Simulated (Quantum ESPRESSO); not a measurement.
ScS under changes of volume

One of the cells (17.233 Å³/atom); the others are scaled copies at fixed shape and fractional positions:

```
Sc S
1.0
     0.00000    2.58300    2.58300
     2.58300    0.00000    2.58300
     2.58300    2.58300    0.00000
Sc S
1 1
Direct
  0.50000 0.50000 0.50000
  0.00000 0.00000 0.00000
```

* Program: Quantum ESPRESSO 7.5
* Functional: PBE
* Dispersion: D3(BJ)
* Potentials or basis: PseudoDojo 0.4.1 SR PBE standard
* Cutoff: 1061 eV
* Density cutoff: 4245 eV
* k mesh: 9 × 9 × 9
* Occupations: fermi-dirac, width 0.05 eV
* Spin: no spin polarisation

```tsv
volume (Å³/atom)	energy over the lowest point (meV/atom)	pressure (GPa)
16.199	18.28	6.8
16.544	6.77	4.0
16.889	?	?
17.233	0.00	-0.7
17.578	3.69	-2.7
17.923	11.45	-4.5
18.267	22.89	-6.1
```

Question: What does the run at 16.889 Å³/atom give?

Answer: Energy over the lowest point 0.86 meV/atom; pressure 1.5 GPa.

Worked out: A Birch-Murnaghan fit of order 3 (a polynomial in V^(-2/3)) to the other rows has its minimum at 17.12 Å³/atom with B0 = V·E''(V) = 108 GPa and B' = 4.2. It gives 0.87 meV/atom at 16.889 Å³/atom, against the run's 0.86, and -dE/dV = 1.5 GPa, against 1.5.

Energies are extrapolated to zero smearing.

Caveats: pairwise dispersion overbinds metals, which lowers pressure and volume.

Time and hardware: 7 timed runs behind this (PBE+D3(BJ) single point; inputs of 2 atoms) took 21 to 25 s of wall time each (median 22 s), on one thread of Arm Neoverse V1. Launch command: `OMP_NUM_THREADS=1 pw.x -in pw.in > pw.out`. The hosts were shared, so the times are rough.
